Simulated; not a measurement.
# Two inputs for AgSbO₃

Cell: a measured structure from the Crystallography Open Database (COD).

Space group Fd-3m:1 (No. 227); a = 10.2442 Å.

```csv
site,Wyckoff,site symmetry,x,y,z
Ag,16d,.-3m,0.1250,0.1250,0.6250
Sb,16c,.-3m,0.6250,0.6250,0.1250
O,48f,2.mm,0.9490,0.7500,0.2500
```

One atom of each set is listed; the run and its k-mesh use a cell of 20 atoms with edges of 7.24, 7.24, 7.24 Å.

Reference run. Computed with an electronic-structure code: DFT, PBE, plane waves and PAW, scalar-relativistic, 420 eV cutoff, Γ-centred 4×4×4 k-points, Fermi–Dirac smearing 0.02 eV.

(1) The input is changed as follows: `scf.lower_state_search`: not typed → standard; `hamiltonian.xc`: pbe → revpbe. What happens to V_zz (10²¹ V/m²) and η?

Answers

(1) 

```
site  V_zz reference  η reference  V_zz changed  η changed
  Ag           15.76         0.00         15.98       0.00
  Sb           -1.09         0.00         -1.08       0.00
   O            9.61         0.81          9.69       0.80
```

The largest change of V_zz is on Ag, from 15.76 to 15.98. In per cent, |V_zz| changes by +1 on Ag, -1 on Sb, +1 on O (all sites that start above 0.5). SCF iterations: 8 and 8.

On the reference run: At this cell the PBE pressure is 9 GPa, so with PBE the cell would grow if it were relaxed. The largest force is 0.5 eV/Å, so the atoms aren't at the calculated equilibrium and relaxing them would move these values. Without spin–orbit coupling (the program notes it for Ag and Sb) the gradients can shift by some per cent, and by up to a factor of two, as the program warns. With these PAW files V_zz is typically within 2 to 3 % of all-electron values, but misses above 10 % occur on Sb.

Of two timed runs behind this (inputs of 20 atoms), the shorter needed 31 s of wall time and the longer 35 s, on one thread of Arm Neoverse V1. Launch command: `dft run input.yaml --threads 1 --pin off --max-ram 3072MiB --backend cpu --events-out ev --progress --plain --runs-dir out`. The hosts were shared with other jobs. The program was a development build.
